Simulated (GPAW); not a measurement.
Sn:

```
Sn
1.0
    -2.94014    2.94014    1.59930
     2.94014   -2.94014    1.59930
     2.94014    2.94014   -1.59930
Sn
2
Cartesian
  0.0000 0.0000 0.0000
  0.0000 2.9401 0.7997
```

```yaml
Program: GPAW 26.7.0
Task: relaxation of cell and atoms
Functional: PBEsol
Dispersion: D3(BJ)
Potentials_or_basis: PAW data sets generated in the run's folder for this functional
Cutoff: 600 eV
Basis: pw
k_mesh: 7 × 7 × 7
Occupations: fermi-dirac, width 0.05 eV
Spin: no spin polarisation
```

At the start: pressure -4.2 GPa; volume 27.65 Å³/atom.

Q: Where does the relaxation end?

A: Over 7 steps the energy falls by 29.8 meV/atom and the volume is 25.53 Å³/atom (-7.7 %); space group I4_1/amd (No. 141, to 0.05 Å).

The path:
| step | energy change (eV) | largest force (eV/Å) | pressure (GPa) | volume (Å³) |
| --- | --- | --- | --- | --- |
| 1 | 0.0000 | 0.0000 | -4.15 | 55.30 |
| 2 | -0.0201 | 0.0000 | -3.47 | 54.46 |
| 3 | -0.0588 | 0.0000 | 0.53 | 50.68 |
| 4 | -0.0594 | 0.0000 | -0.04 | 51.13 |
| 5 | -0.0594 | 0.0000 | 0.00 | 51.10 |
| 6 | -0.0595 | 0.0000 | 0.07 | 51.04 |
| 7 | -0.0596 | 0.0000 | 0.06 | 51.05 |

Final structure:
```
Sn
1.0
    -2.85468    2.85468    1.56615
     2.85468   -2.85468    1.56615
     2.85468    2.85468   -1.56615
Sn
2
Direct
  0.00000 0.00000 0.00000
  0.75000 0.25000 0.50000
```

Caveat: the real-space grid changes only in steps as the cell moves; pairwise dispersion overbinds metals, which lowers pressure and volume.

The PBEsol+D3(BJ) cell relaxation behind this (2 atoms in its input) took 5.7 min on one thread of AMD EPYC 7571. The host was shared, so the time is rough.
